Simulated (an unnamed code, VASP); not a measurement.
# ScHO2: VASP beside the unnamed code

INCAR

```
SYSTEM = ScHO2
PREC = Accurate
ENCUT = 520
EDIFF = 1E-7
ISMEAR = 0
SIGMA = 0.05
LREAL = .FALSE.
LASPH = .TRUE.
NELM = 100
ALGO = Fast
ISIF = 2
LWAVE = .FALSE.
LCHARG = .FALSE.
GGA = PE
IVDW = 12
NBANDS = 20
```

KPOINTS

```
regular mesh
0
G
  9 9 9
  0 0 0
```

POSCAR

```
ScHO2
1.0
    1.6165890435      0.9333381194      4.5309241552
   -1.6165890435      0.9333381194      4.5309241552
    0.0000000000     -1.8666762389      4.5309241552
Sc H O
1 1 2
Direct
   -0.1134625597     -0.1134625597      0.1276076326
    0.5000000000      0.5000000000      0.5000000000
    0.5897010000      0.5897010000      0.5897010000
    0.4102990000      0.4102990000      0.4102990000
```

Input for the unnamed code:

```yaml
crystal:
  lattice:
    - [1.6165890435, 0.9333381194, 4.5309241552]
    - [-1.6165890435, 0.9333381194, 4.5309241552]
    - [0.0, -1.8666762389, 4.5309241552]
  atoms:
    - { symbol: Sc, position: [-0.1134625597, -0.1134625597, 0.1276076326] }
    - { symbol: H, position: [0.5, 0.5, 0.5] }
    - { symbol: O, position: [0.589701, 0.589701, 0.589701] }
    - { symbol: O, position: [0.410299, 0.410299, 0.410299] }
basis:
  ecutwfc: 420
kpoints:
  mp_grid: { grid: [9, 9, 9] }
hamiltonian:
  xc: pbe
  dispersion: d3bj
scf:
  occupations: { method: gaussian, width: 0.05 }
output:
  forces: true
  stress: true
  eigenvalues: true
```

Alike in both runs: task single point; functional PBE; dispersion D3(BJ); k mesh 9 × 9 × 9; occupations gaussian, width 0.05 eV; no spin polarisation.

```csv
,VASP,unnamed code
version,VASP 6.6.1,unnamed code
potentials or method,"VASP PAW PBE potentials, release 64 (Sc_sv, H, O)","scalar-relativistic, plane waves, PAW"
plane-wave cutoff (eV),520,420
valence electrons in the cell,24,24
```

|  | VASP | unnamed code | unnamed code less VASP |
| --- | --- | --- | --- |
| gap on the k mesh at the Fermi level (eV) | 2.28 | 2.30 | +0.021 |
| least direct gap on the mesh (eV) | 3.36 | 3.37 | +0.013 |
| rms of the force components (eV/Å) | 7.572 | 7.155 | -0.4175 |

Atom by atom the forces differ by 0.430 eV/Å (rms over components).

Caveats: an odd mesh through Γ misses points on the zone boundary, where band edges often lie; forces of over 1 eV/Å show positions far from the minimum, so gaps and moduli don't describe the material at rest.

Cost of the runs:

- unnamed code: 9.6 s of wall time on 1 thread (processor not recorded), started by `dft run input.yaml --threads 1 --pin off --max-ram 1228MiB --backend cpu --events-out ev --progress --plain --runs-dir out`.

Each run was timed once on a host shared with other jobs, which can slow it. A run may also have computed things that aren't shown. The unnamed code was a development build. These times show the scale of the cost.
